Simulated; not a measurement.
## Does relaxation matter for the field gradients of Cs2S5?

Start: a structure deposited in the COD.

Space group P2_12_12_1 (No. 19); a = 6.7800, b = 7.1480, c = 18.4800 Å.

| site | Wyckoff | site symmetry | x | y | z |
| --- | --- | --- | --- | --- | --- |
| Cs1 | 4a | 1 | 0.9273 | 0.2414 | 0.8360 |
| Cs5 | 4a | 1 | 0.3863 | 0.4242 | 0.5177 |
| S9 | 4a | 1 | 0.4170 | 0.9254 | 0.5290 |
| S13 | 4a | 1 | 0.7414 | 0.3089 | 0.6498 |
| S17 | 4a | 1 | 0.5621 | 0.0998 | 0.6909 |
| S21 | 4a | 1 | 0.0293 | 0.2357 | 0.6539 |
| S25 | 4a | 1 | 0.5728 | 0.8755 | 0.6195 |

One atom of each set is listed.

Computed with an electronic-structure code: DFT, PBE, plane waves and PAW, scalar-relativistic, 420 eV cutoff, Γ-centred 5×4×2 k-points, Fermi–Dirac smearing 0.05 eV.

The largest force at the start is 0.79 eV/Å. Relaxing the ions at fixed cell moves them by 0.087 Å at most (atom 12, S) and 0.056 Å rms. End positions:

Cs1 (0.9291, 0.2453, 0.8357)
Cs5 (0.3837, 0.4225, 0.5159)
S9 (0.4054, 0.9226, 0.5274)
S13 (0.7427, 0.3162, 0.6512)
S17 (0.5597, 0.1033, 0.6914)
S21 (0.0356, 0.2416, 0.6541)
S25 (0.5643, 0.8745, 0.6202)

```json
{"site": "Cs1", "moved (Å)": "0.031", "first shell before": "10 S at 3.44–3.91 Å; also 2 Cs at 4.12–4.31 Å, 2 S at 4.22–4.34 Å", "first shell after": "10 S at 3.43–3.91 Å; also 2 Cs at 4.16–4.28 Å, 2 S at 4.22–4.34 Å", "V_zz before (10²¹ V/m²)": "-4.13", "η before": "0.84"}
{"site": "Cs5", "moved (Å)": "0.040", "first shell before": "11 S at 3.47–4.13 Å; also 4 Cs at 4.12–4.31 Å, 2 S at 4.44–4.53 Å", "first shell after": "13 S at 3.51–4.53 Å; also 4 Cs at 4.16–4.28 Å, 1 S at 5.07 Å", "V_zz before (10²¹ V/m²)": "3.70", "η before": "0.93"}
{"site": "S9", "moved (Å)": "0.087", "first shell before": "1 S at 2.01 Å", "first shell after": "1 S at 2.05 Å", "V_zz before (10²¹ V/m²)": "26.4", "η before": "0.22"}
{"site": "S13", "moved (Å)": "0.059", "first shell before": "2 S at 2.02–2.07 Å, angle 111°", "first shell after": "2 S at 2.06–2.10 Å, angle 112°", "V_zz before (10²¹ V/m²)": "-23.7", "η before": "0.68"}
{"site": "S17", "moved (Å)": "0.032", "first shell before": "2 S at 2.07–2.08 Å, angle 108°", "first shell after": "2 S at 2.10 Å, angle 110°", "V_zz before (10²¹ V/m²)": "-24.9", "η before": "0.56"}
{"site": "S21", "moved (Å)": "0.060", "first shell before": "1 S at 2.02 Å", "first shell after": "1 S at 2.06 Å", "V_zz before (10²¹ V/m²)": "27.1", "η before": "0.22"}
{"site": "S25", "moved (Å)": "0.059", "first shell before": "2 S at 2.01–2.08 Å, angle 112°", "first shell after": "2 S at 2.05–2.10 Å, angle 113°", "V_zz before (10²¹ V/m²)": "-23.9", "η before": "0.67"}
```

Problem. How do the gradients change?

Solution. 

| site | V_zz after | η after | change of V_zz |
| --- | --- | --- | --- |
| Cs1 | -4.07 | 0.98 | +0.06 |
| Cs5 | 3.64 | 0.81 | -0.06 |
| S9 | 27.6 | 0.21 | +1.24 |
| S13 | -24.1 | 0.65 | -0.42 |
| S17 | -25.3 | 0.56 | -0.38 |
| S21 | 28.1 | 0.22 | +1.03 |
| S25 | -24.5 | 0.64 | -0.51 |

The largest change of V_zz is on S9, from 26.4 to 27.6. In per cent, |V_zz| changes by -1 on Cs, +2 to +5 on S (all sites that start above 0.5).

Without spin–orbit coupling (the program notes it for Cs) the gradients can shift by some per cent, and by up to a factor of two, as the program warns.

Cost: of two timed runs behind this (inputs of 28 atoms), the shorter needed 3.3 min of wall time and the longer 7.8 min, on 2 threads of Arm Neoverse V1. Launch command: `dft run input.yaml --threads 2 --pin off --max-ram 5120MiB --backend cpu --events-out ev --progress --plain --runs-dir out`. The hosts were shared, and the program was a development build.
